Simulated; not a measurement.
CdPS3 (C2/m) from a database structure at its r2SCAN+rVV10 geometry, run at 3 levels of theory. Calculated for a static, non-magnetic cell.

The r2SCAN input:
```yaml
crystal:
  lattice:
    - [3.1066912295, -5.3809944238, -0.0072550465]
    - [3.1066912295, 5.3809944238, -0.0072550465]
    - [-2.0201936656, 0.0, 6.5888722634]
  atoms:
    - { symbol: Cd, position: [0.3322747175, 0.6677252825, 0.0] }
    - { symbol: Cd, position: [0.6677252825, 0.3322747175, 0.0] }
    - { symbol: P, position: [0.055279912, 0.055279912, 0.170121953] }
    - { symbol: P, position: [0.944720088, 0.944720088, 0.829878047] }
    - { symbol: S, position: [0.3969181992, 0.0833151257, 0.2578705872] }
    - { symbol: S, position: [0.9166848743, 0.6030818008, 0.7421294128] }
    - { symbol: S, position: [0.2319095937, 0.2319095937, 0.7459919649] }
    - { symbol: S, position: [0.7680904063, 0.7680904063, 0.2540080351] }
    - { symbol: S, position: [0.6030818008, 0.9166848743, 0.7421294128] }
    - { symbol: S, position: [0.0833151257, 0.3969181992, 0.2578705872] }
kpoints:
  mp_grid: { grid: [6, 6, 4] }
  band_path:
    path:
      - [0.0, 0.0, 0.0]
      - [-0.5, 0.5, 0.0]
      - [-0.5, 0.5, 0.5]
      - [0.0, 0.0, 0.5]
      - [-0.5, 0.0, 0.5]
      - [-0.5, 0.0, 0.0]
      - [0.333333, 0.333333, 0.401042]
    npoints: 1
hamiltonian:
  xc: r2scan
scf:
  occupations: { method: fixed }
  n_extra_bands: 6
output:
  forces: true
  stress: true
  eigenvalues: true
  write_density: true
  write_potential: true
  elf: true
  volumetric_format: npy
```

Main results, then, where recorded, the levels near the gap in eV from the Fermi energy (columns number the bands from 0), one row a point of the path (Γ, Y, M, A, L₂, V₂, (1/3, 1/3, 0.401)):
```
Crystal: 10 atoms, lattice volume = 220.136 Å³
Symmetry: 4 space group operations
Space group: C2/m (ITA 12)
```
```
Basis set: ecut = 500 eV, 5589 PW (Γ)
k-points: 47 of 144
SCF 1 converged in 7 iterations: F = -23494.971664 eV  dr2 = 5.47e-8
Free energy (F): -23494.971664 eV
Fermi energy:    5.865669 eV
--- Forces (eV/Å), atoms counted from 1 ---
  atom   1  Cd      0.00000    -0.00023      0.00000
  atom   2  Cd      0.00000      0.00023      0.00000
  atom   3  P       0.00030      0.00000      0.01469
  atom   4  P     -0.00030      0.00000    -0.01469
  atom   5  S     -0.02132      0.03777    -0.02694
  atom   6  S       0.02132      0.03777      0.02694
  atom   7  S     -0.04333      0.00000      0.02563
  atom   8  S       0.04333      0.00000    -0.02563
  atom   9  S       0.02132    -0.03777      0.02694
  atom  10  S     -0.02132    -0.03777    -0.02694
--- Stress (GPa, compression-positive) ---
        0.796003       0.000000      -0.004356
        0.000000       0.789692       0.000000
       -0.004355       0.000000       0.871417
  P = ⅓ Tr σ = 0.8190 GPa (8.190 kbar)
```
```tsv
band_38	band_39	band_40	band_41	band_42	band_43	band_44	band_45
-1.331	-1.210	-1.114	-0.581	-0.534	2.306	3.684	3.898
-1.169	-1.138	-1.052	-0.344	-0.069	2.902	3.518	3.699
-1.482	-1.393	-0.882	-0.542	-0.335	3.308	3.574	3.888
-1.403	-1.246	-1.178	-0.492	-0.476	2.804	3.385	4.010
-1.467	-1.210	-0.968	-0.273	-0.189	2.992	3.447	3.747
-1.250	-1.194	-0.961	-0.699	-0.260	3.227	3.497	3.782
-1.086	-0.920	-0.630	-0.602	0.009	3.108	3.238	3.263
```

r2SCAN gives an indirect gap of 2.30 eV, from k = (1/3, 1/3, 0.401) to Γ; the least direct gap is 2.84 eV at Γ.

HSE06. Against the first input these blocks differ (the band path and keys that only write files left aside):
```yaml
kpoints:
  mp_grid: { grid: [4, 4, 2] }
hamiltonian:
  xc: hse06
```

```
Basis set: ecut = 420 eV, 4319 PW (Γ)
k-points: 14 of 32
SCF 1 stopped early in 3 iterations: F = -23436.661545 eV  dr2 = 2.62e-4
Exchange kernel: α = 0.2500, screened, ω = 0.2079 Å⁻¹, Wigner–Seitz truncation, v(0) = 1035.6351 eV·Å³, q-mesh 4×4×2
SCF 2 stopped early in 8 iterations: F = -23448.554360 eV  dr2 = 3.12e-6
hybrid outer 1: dexx = +3.888e-2 eV, tail = 7.88e-5 eV
SCF 3 converged in 5 iterations: F = -23448.554334 eV  dr2 = 9.75e-10
hybrid outer 2: dexx = +2.084e-6 eV, tail = 5.04e-8 eV, Δε = 2.63e-3 eV, ΔF = 6.99e-3 eV/Å
Free energy (F): -23448.554335 eV
Fermi energy:    5.390347 eV
--- Forces (eV/Å), atoms counted from 1 ---
  atom   1  Cd      0.00000      0.00583      0.00000
  atom   2  Cd      0.00000    -0.00583      0.00000
  atom   3  P     -0.01408      0.00000    -0.10854
  atom   4  P       0.01408      0.00000      0.10854
  atom   5  S     -0.07534      0.11423    -0.09249
  atom   6  S       0.07534      0.11423      0.09249
  atom   7  S     -0.16023      0.00000      0.08074
  atom   8  S       0.16023      0.00000    -0.08074
  atom   9  S       0.07534    -0.11423      0.09249
  atom  10  S     -0.07534    -0.11423    -0.09249
--- Stress (GPa, compression-positive) ---
        0.548458       0.000000      -0.039954
        0.000000       0.594199       0.000000
       -0.039955       0.000000       0.806327
  P = ⅓ Tr σ = 0.6497 GPa (6.497 kbar)
```
```tsv
band_38	band_39	band_40	band_41	band_42	band_43	band_44	band_45
-1.308	-1.159	-1.071	-0.511	-0.461	2.957	4.466	4.709
-1.141	-1.078	-1.029	-0.256	0.000	3.605	4.194	4.506
-1.482	-1.370	-0.850	-0.444	-0.285	4.055	4.396	4.704
-1.376	-1.201	-1.149	-0.414	-0.397	3.525	4.136	4.816
-1.453	-1.170	-0.938	-0.181	-0.123	3.707	4.151	4.561
-1.203	-1.170	-0.935	-0.620	-0.200	3.958	4.305	4.523
-1.032	-0.897	-0.538	-0.536	0.077	3.854	4.003	4.022
```

The HSE06 gap is indirect, 2.88 eV (k = (1/3, 1/3, 0.401) to Γ), below the direct gap of 3.42 eV at Γ. With the atoms held, the mean pressure is +0.6 GPa (compression positive). (The program warns that its thresholds are loose for a hybrid's stress.)

PBE0. Against the first input these blocks differ (the band path and keys that only write files left aside):
```yaml
kpoints:
  mp_grid: { grid: [4, 4, 2] }
hamiltonian:
  xc: pbe0
```

```
Basis set: ecut = 420 eV, 4319 PW (Γ)
k-points: 14 of 32
SCF 1 stopped early in 3 iterations: F = -23436.662652 eV  dr2 = 2.55e-4
SCF 2 stopped early in 7 iterations: F = -23448.792089 eV  dr2 = 2.08e-5
hybrid outer 1: dexx = +5.740e-2 eV, tail = 1.15e-4 eV
SCF 3 converged in 7 iterations: F = -23448.792267 eV  dr2 = 2.46e-9
hybrid outer 2: dexx = +8.085e-6 eV, tail = 7.17e-8 eV, Δε = 4.31e-3 eV, ΔF = 1.11e-2 eV/Å
SCF 4 converged in 2 iterations: F = -23448.792267 eV  dr2 = 3.15e-10
hybrid outer 3: dexx = +1.188e-9 eV, tail = 6.92e-10 eV, Δε = 2.14e-4 eV, ΔF = 5.10e-5 eV/Å
Free energy (F): -23448.792267 eV
Fermi energy:    5.018152 eV
--- Forces (eV/Å), atoms counted from 1 ---
  atom   1  Cd      0.00000      0.00619      0.00000
  atom   2  Cd      0.00000    -0.00619      0.00000
  atom   3  P     -0.01317      0.00000    -0.10918
  atom   4  P       0.01317      0.00000      0.10918
  atom   5  S     -0.08230      0.12635    -0.10195
  atom   6  S       0.08230      0.12635      0.10195
  atom   7  S     -0.17330      0.00000      0.08785
  atom   8  S       0.17330      0.00000    -0.08785
  atom   9  S       0.08230    -0.12635      0.10195
  atom  10  S     -0.08230    -0.12635    -0.10195
--- Stress (GPa, compression-positive) ---
        0.405807       0.000000      -0.037516
        0.000000       0.450295       0.000000
       -0.037518       0.000000       0.685623
  P = ⅓ Tr σ = 0.5139 GPa (5.139 kbar)
```
```tsv
band_38	band_39	band_40	band_41	band_42	band_43	band_44	band_45
-1.321	-1.163	-1.079	-0.512	-0.461	3.651	5.191	5.441
-1.151	-1.087	-1.041	-0.254	0.000	4.315	4.912	5.243
-1.504	-1.386	-0.860	-0.442	-0.292	4.773	5.129	5.445
-1.388	-1.207	-1.162	-0.414	-0.397	4.232	4.856	5.545
-1.471	-1.181	-0.949	-0.180	-0.124	4.419	4.869	5.299
-1.217	-1.184	-0.944	-0.623	-0.204	4.674	5.034	5.248
-1.042	-0.901	-0.539	-0.532	0.082	4.568	4.720	4.742
```

The PBE0 gap is indirect, 3.57 eV (k = (1/3, 1/3, 0.401) to Γ), below the direct gap of 4.11 eV at Γ. The mean pressure at these positions is +0.5 GPa, compression counted positive. The stress of a hybrid is loosely converged here.

The hybrids run on coarser meshes, which limits their stresses and small splittings of levels.

Totals of different functionals can't be compared.

The runs are scalar-relativistic, without spin-orbit coupling.

The meshes of the hybrids are coarse, so their gaps aren't converged to the digits shown.

Timing: 6 timed runs behind this (inputs of 10 atoms) took 16 s to 3.1 min of wall time each (median 95 s), on 4 threads of Intel Xeon Platinum 8259CL (Skylake/Cascade Lake). For example: PBE band structure, 16 s; r2SCAN single point, 33 s; r2SCAN+rVV10 relaxation, 2.3 min; PBE0 single point, 3.1 min; HSE06 single point, 3.1 min. Launch command: `dft run input.yaml --threads 4 --pin off --max-ram 7372MiB --backend cpu --events-out ev --progress --plain --runs-dir out`. Each time covers all that its run computed. The hosts were shared, and the program was a development build.
